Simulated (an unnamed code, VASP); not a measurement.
Given: the input of a run of VASP 6.6.1 on Pt.

INCAR

```
PREC     = Accurate       # precision mode
ENCUT    = 600            # plane-wave cutoff, eV
EDIFF    = 1E-6           # SCF threshold, eV
ISMEAR   = -1             # smearing method
SIGMA    = 0.05           # smearing width, eV
LREAL    = F              # projectors in reciprocal space
LASPH    = T              # aspherical terms in the spheres
NELM     = 60             # most SCF steps
ALGO     = Normal         # electronic algorithm
ISIF     = 3              # what is computed and relaxed
LWAVE    = F              # write WAVECAR
LCHARG   = F              # write CHGCAR
GGA      = B5             # functional
ALDAX    = 1.0          
AGGAX    = 1.0          
AGGAC    = 1.0          
ALDAC    = 0.0          
IBRION   = 2              # ionic algorithm
NSW      = 60             # ionic steps
EDIFFG   = -0.01          # ionic threshold
```

The input KPOINTS:

```
Automatic mesh
0
Gamma
  12 12 12
```

Contents of POSCAR:

```
Pt
1.0
    0.0000000000      1.9609000000      1.9609000000
    1.9609000000      0.0000000000      1.9609000000
    1.9609000000      1.9609000000      0.0000000000
Pt
1
Direct
    0.0000000000      0.0000000000      0.0000000000
```

Potentials or basis: VASP PAW PBE potentials, release 64 (Pt).

Launch:

```bash
$ cat potpaw_PBE.64/Pt/POTCAR > POTCAR
$ mpirun -np 1 vasp_std > vasp.out
```

Q: Translate it to the unnamed code. Potentials there: unnamed-code PAW.

A: As run (the cutoff follows the program's own potentials):

The input input.yaml:

```yaml
crystal:
  lattice:
    - [0.0, 1.9609, 1.9609]
    - [1.9609, 0.0, 1.9609]
    - [1.9609, 1.9609, 0.0]
  atoms:
    - { symbol: Pt, position: [0.0, 0.0, 0.0] }
hamiltonian:
  xc: blyp
  pseudopotentials: { kind: paw }
kpoints:
  mp_grid: { grid: [12, 12, 12] }
scf:
  occupations: { method: fermi_dirac, width: 0.05 }
output:
  forces: true
  stress: true
  eigenvalues: true
relax:
  f_tol: 0.01
  max_steps: 40
  cell: { stress_tol: 0.05 }
```

Potentials or basis: unnamed-code PAW.

Launch:

```bash
$ dft run input.yaml --threads 2 --pin off --max-ram 5632MiB --backend cpu --events-out ev --progress --plain --runs-dir out
```

Both were run:

|  | VASP | unnamed code | unnamed code less VASP |
| --- | --- | --- | --- |
| gap on the k mesh at the Fermi level, each at its own relaxed structure (eV) | none | none | - |
| relaxed volume (Å³/atom) | 16.72 | 16.64 | -0.077 |
| relaxed cell length with the largest relative difference (Å) | 2.870 | 2.866 | -0.0044 |
| energy change over the relaxation (meV/atom) | -125 | -112 | +12.7 |

A gap of «none» marks a metal or a gap that the smearing closes. The two sets of potentials don't hold the same shells in valence.

Caveats: the PAW data sets were made with another functional, which shifts forces and pressure a little (VASP); the volume moved by +11 % from the deposited cell, more than functionals usually miss (VASP); the plane-wave basis is chosen anew once the cell has moved, so the energies of steps on either side of that aren't comparable (unnamed code); the volume moved by +10 % from the deposited cell, more than functionals usually miss (unnamed code); the PAW data sets come from PBE, with cores solved anew for the run's functional, which leaves a small shift of forces and pressure (unnamed code). BLYP gives volumes clearly too large for solids. Zero-point motion and thermal expansion aren't in these numbers.

Time and hardware:

|  | VASP | unnamed code |
| --- | --- | --- |
| wall time | not given | 4.9 s |
| run on | 1 core | 2 threads |
| processor | Intel Xeon 6975P-C (Granite Rapids) | AMD EPYC 7R43 (Zen 3) |
| launch command | `mpirun -np 1 vasp_std > vasp.out` | `dft run input.yaml --threads 2 --pin off --max-ram 5632MiB --backend cpu --events-out ev --progress --plain --runs-dir out` |

Each time is that of a single run on a host shared with other jobs, which can slow it. The unnamed code's time covers its whole relaxation, of 5 steps. The unnamed code was a development build.
